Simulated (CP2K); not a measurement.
Runs of CP2K 2026.2 on Al2Au. It takes space group Fm-3m (No. 225, cubic). The conventional cell has a = 6.000 Å, b = 6.000 Å, c = 6.000 Å, α = 90.00°, β = 90.00°, γ = 90.00°. Au (site symmetry m-3m) is surrounded by 8 Al at 2.60 Å. Around Al (site symmetry -43m) lie 4 Au at 2.60 Å. 

| task | level | cell | k mesh | k points reduced by the point group | NGRIDS | CUTOFF of the grids | EXTRAPOLATION | optimiser | gap on the mesh (eV) | pressure (GPa) | relaxed volume (Å³/atom) |
| --- | --- | --- | --- | --- | --- | --- | --- | --- | --- | --- | --- |
| single point | PBE | as given | 8 × 8 × 8 | yes | 5 | 500 Ry | - | - | none | (a) | - |
| relaxation of cell and atoms | PBE | relaxed | 6 × 6 × 6 | - | 4 | 700 Ry | USE_PREV_P | BFGS | none | 0.0 | - |
| relaxation of cell and atoms | LDA | relaxed | 6 × 6 × 6 | - | 4 | 700 Ry | USE_PREV_P | BFGS | none | 0.0 | 18.42 |
| relaxation of cell and atoms | PBEsol | relaxed | 6 × 6 × 6 | - | 4 | 700 Ry | USE_PREV_P | BFGS | none | 0.0 | 18.49 |

Alike in all rows: potentials or basis POTENTIAL_UZH Au GTH-PBE-q11, Al GTH-PBE-q3; TZVP-MOLOPT-PBE-GTH basis; no spin polarisation; smearing fermi-dirac 0.05 eV.

Question: Fill in the values left out.

Answer: (a) 4.6.

Caveats: with these potentials and basis sets, volumes of gold and of layered tellurides can stand 1.5 % and more from those of plane-wave programs; the basis of atomic orbitals isn't converged, which shifts pressures, moduli and gaps; the run breaks the cell's symmetry a little (some runs); the potentials were made for another functional, which shifts forces and pressure (some runs); more than 0.5 GPa of stress was left at the end, so the final cell isn't listed (some runs).

A k mesh can miss the band edges, and the runs leave out spin-orbit coupling on Au.

A gap of «none» marks a metal or a gap under the smearing width.

Not every run made on this cell is shown here.

Wall time of the runs with 3 atoms in the input: PBE single point, 59 s; LDA cell relaxation, 5.4 min; PBEsol cell relaxation, 5.8 min; PBE cell relaxation, 6 min. They ran on one thread of AMD EPYC 9R45 (Zen 5) or Arm Neoverse V1. Launch command of the longest: `OMP_NUM_THREADS=1 cp2k.psmp -i al2au_vcrelax.inp -o al2au_vcrelax.out`. Each time covers all that its run computed. The hosts were shared with other jobs, which can slow a run.
